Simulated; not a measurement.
Theory: DFT PBE, scalar-relativistic, plane waves, PAW. Cutoff 420 eV, Γ-centred meshes of about 0.25 Å⁻¹ or finer for metals and 0.3 Å⁻¹ for insulators (2π included), Gaussian smearing. No spin polarisation.

All energies are static (0 K, no zero-point motion).

Two relaxed structures of BaGa2H2:

1. Space group Cmmm (No. 65), orthorhombic, a = 5.604 Å, b = 8.830 Å, c = 4.009 Å. Ba is surrounded by 4 H at 2.62 Å and 4 Ga at 3.52 Å; Ga is surrounded by 2 H at 1.88 Å, 3 Ga at 3.04–3.12 Å, 2 H at 3.35 Å and 2 Ba at 3.52 Å; H has 2 Ga at 1.88 Å, 1 H at 2.23 Å and 2 Ba at 2.62 Å.

2. Space group P-3m1 (No. 164), trigonal, a = 4.553 Å, c = 4.943 Å. Ba has 6 H at 2.70 Å and 12 Ga at 3.51–3.71 Å; around Ga lie 1 H at 1.70 Å, 3 Ga at 2.64 Å, 4 H at 3.24–3.30 Å and 6 Ba at 3.51–3.71 Å; around H lie 1 Ga at 1.70 Å and 3 Ba at 2.70 Å.

Question: Which is lower in energy, and by how much?

Answer: Cell 2 is lower, by 0.31 eV/atom. Cell 1 has space group Cmmm (No. 65), 19.8 Å³/atom and no gap on its mesh; cell 2 has space group P-3m1 (No. 164), 17.7 Å³/atom and no gap. Counting H atoms around Ba and Ga (those within 1.25 times the shortest such distance or 1.15 times the sum of covalent radii), cell 1 has Ba 4, Ga 2 and cell 2 has Ba 6, Ga 1. The denser one is the lower, and pressure would at first widen the difference. Both come from trial cells of a structure search. Cell 2 has the structure into which a cell as deposited in COD relaxes.

With hydrogen, zero-point motion can shift such differences by 10 meV/atom or more. With atoms moved at random, cell 2 came back. Cell 1 had no clear such test and can be a saddle point.

Wall time of the runs, where recorded: PBE cell relaxation (4 runs, 5 atoms), 62 s to 1.9 min each on one thread; PBE phonon run, 7.7 min on 3 threads. They ran on Arm Neoverse V2. Launch command of the longest: `dft run input.yaml --threads 3 --pin off --max-ram 7680MiB --backend cpu --events-out ev --progress --plain --runs-dir out`. The times give a sense of scale, and aren't a controlled comparison. The hosts were shared, so the times are rough. The program was a development build.
